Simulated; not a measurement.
Crystal: Y.

```
CELL_PARAMETERS angstrom
3.64254 0.00000 0.00000
-1.82127 3.15454 0.00000
0.00000 0.00000 11.84413
ATOMIC_POSITIONS crystal
Y 0.66667 0.33333 0.75000
Y 0.00000 0.00000 0.50000
Y 0.33333 0.66667 0.25000
Y 0.00000 0.00000 0.00000
```

Base run:

- Program: an electronic-structure code
- Functional: PBE
- Potentials or basis: all-electron LAPW, scalar-relativistic
- Cutoff: 118 eV
- Density cutoff: 470 eV
- Basis error allowed: 0.002 eV/atom
- k mesh: 8 × 8 × 3
- Occupations: fermi-dirac, width 0.05 eV
- Spin: no spin polarisation

Its results: pressure -1.7 GPa.

Problem. The run is repeated on the same cell with these changes: functional from PBE to r2SCAN. What comes out?

Solution. Pressure -0.9 GPa.

Not every run made on this cell is shown here.

Time and hardware: of two timed runs behind this (inputs of 4 atoms), the shorter needed 13 s of wall time and the longer 15 s, on 2 threads of AMD EPYC 7R13 (Zen 3). The hosts were shared with other jobs. The program was a development build.
